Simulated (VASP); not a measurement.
## MgAl2C2 in VASP: the effect of target pressure

The system is MgAl2C2.

```
Al Mg C
1.0
     3.37700    0.00000    0.00000
    -1.68850    2.92457    0.00000
     0.00000    0.00000    5.81700
Al Mg C
2 1 2
Direct
  0.66667 0.33333 0.62270
  0.33333 0.66667 0.37730
  0.00000 0.00000 0.00000
  0.66667 0.33333 0.26540
  0.33333 0.66667 0.73460
```

Alike in all runs:

| Property | Result |
| --- | --- |
| Program | VASP 6.6.1 |
| Task | relaxation of cell and atoms |
| Functional | PBEsol |
| Potentials or basis | VASP PAW PBE potentials, release 64 (Al, Mg, C) |
| Cutoff | 600 eV |
| k mesh | 7 × 7 × 4 |
| Occupations | fermi-dirac, width 0.05 eV |
| Spin | no spin polarisation |

Each run relaxes the cell or the atoms first.

```tsv
target pressure	target pressure	relaxed volume (Å³/atom)	gap on the mesh (eV)
2 GPa	2 GPa	11.22	1.76
5 GPa	5 GPa	10.99	1.76
10 GPa	10 GPa	10.67	1.75
20 GPa	20 GPa	?	?
30 GPa	30 GPa	9.69	1.70
```

What does the run with target pressure 20 GPa give?

Relaxed volume 10.13 Å³/atom; gap on the mesh 1.73 eV.

Worked out: In Murnaghan's law V^(-B') rises as a straight line in P. The other rows fit best with B' = 3.7, V0 = 11.38 Å³/atom and B0 = 137 GPa, which gives 10.12 Å³/atom at 20 GPa, against the run's 10.13. A straight line through the other rows of the gap on the mesh, of slope -0.00226 eV per GPa, gives 1.72 eV, against the run's 1.73.

Caveats: the cell is relaxed towards a set pressure, so the enthalpy falls and the energy may rise; the PAW data sets were made with another functional, which shifts forces and pressure a little; an odd mesh through Γ misses points on the zone boundary, where band edges often lie; the volume moved by over 15 % at a fixed basis, so the end points are rough (some runs).

Timing: 5 timed runs behind this (PBEsol cell relaxation; inputs of 5 atoms) took 98 s to 3.7 min of wall time each (median 2.6 min), on one MPI rank of Intel Xeon Platinum 8375C (Ice Lake). Launch command: `mpirun -np 1 vasp_std > vasp.out`. The hosts were shared with other jobs.
